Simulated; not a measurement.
SbAs, DFT, PBE, PAW with the program's default frozen-core files, scalar-relativistic, run on 1 thread of Intel(R) Xeon(R) Platinum 8375C CPU @ 2.90GHz (Ice Lake) on a shared host.

The cell is COD entry 9001315, as deposited and not checked against the literature; nothing was relaxed. The listed cell was then made from it by scaling, straining or moving an atom.

Command: `dft run input.yaml --threads 1 --pin off --max-ram 2048MiB --backend cpu --events-out ev --progress --plain --runs-dir out`

```yaml
crystal:
  lattice:
    - [2.0542532037, 1.1860236401, 3.4678368]
    - [-2.0542532037, 1.1860236401, 3.4678368]
    - [0.0, -2.3720472803, 3.4678368]
  atoms:
    - { symbol: Sb, position: [0.5, 0.5, 0.5] }
    - { symbol: As, position: [0.0, 0.0, 0.0] }
kpoints:
  mp_grid: { grid: [11, 11, 11] }
scf:
  occupations: { method: fermi_dirac, width: 0.05 }
hamiltonian:
  xc: pbe
  pseudopotentials: { kind: paw }
output:
  forces: true
  stress: true
  eigenvalues: true
  efg: { contact_densities: true }
```

How large is the problem that the program sets up?

146 irreducible k-points, 965 plane waves at Γ, 19 bands.

About how long does it take?

12 s of wall time for 6 SCF iterations. Times on shared machines scatter by tens of per cent.

And the same cell and mesh by LAPW (all electrons), asked for forces, stress, eigenvalues, on the same hardware?

61 s.

And the same cell and mesh by all-electron PAW (datasets made for this crystal), asked for forces, stress, eigenvalues, efg, on the same hardware?

11 s.
